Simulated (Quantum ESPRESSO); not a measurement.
The system is NaHF2.

```
Na F H
1.0
     1.73700    1.00286    4.58333
    -1.73700    1.00286    4.58333
     0.00000   -2.00571    4.58333
Na F H
1 2 1
Direct
  0.00000 0.00000 0.00000
  0.58240 0.58240 0.58240
  0.41760 0.41760 0.41760
  0.50000 0.50000 0.50000
```

| Property | Result |
| --- | --- |
| Program | Quantum ESPRESSO 7.5 |
| Task | single point |
| Functional | PBE |
| Potentials or basis | SSSP 1.3 efficiency PBE |
| Cutoff | 816 eV |
| Density cutoff | 6531 eV |
| k mesh | 9 × 9 × 9 |
| Occupations | fermi-dirac, width 0.05 eV |
| Spin | no spin polarisation |

On this cell: pressure 2.4 GPa; largest force 0.313 eV/Å; band gap on the k mesh 6.95 eV, indirect (least direct gap 7.09 eV).

The same run follows on a disturbed copy (atoms moved at random, drawn with an rms of 0.05 Å):

```
CELL_PARAMETERS angstrom
1.73700 1.00286 4.58333
-1.73700 1.00286 4.58333
0.00000 -2.00571 4.58333
ATOMIC_POSITIONS crystal
Na 0.97906 0.01866 0.00294
F 0.58647 0.57327 0.58825
F 0.40795 0.42649 0.42281
H 0.49845 0.50004 0.50565
```

Q: What does the disturbed cell give?

A: The energy moves by +3.8 meV/atom; pressure 2.9 GPa; largest force 0.605 eV/Å; band gap on the k mesh 6.95 eV, indirect (least direct gap 7.09 eV).

Forces on the atoms (eV/Å):
```
Na   0.189 -0.034  0.066
F   -0.123  0.034  0.591
F   -0.047  0.004 -0.543
H   -0.019 -0.004 -0.114
```

Stress tensor (GPa, compression positive):
```
 1.46 -0.22  0.50
-0.22  1.35 -0.14
 0.50 -0.14  5.90
```

Caveats: an odd mesh through Γ misses points on the zone boundary, where band edges often lie.

Cost: of two timed runs behind this (PBE single point; inputs of 4 atoms), the shorter took 1.8 min of wall time and the longer 7.4 min, on one thread of Arm Neoverse V1. Launch command of the longer: `OMP_NUM_THREADS=1 pw.x -in pw.in > pw.out`. The hosts were shared with other jobs, which can slow a run.
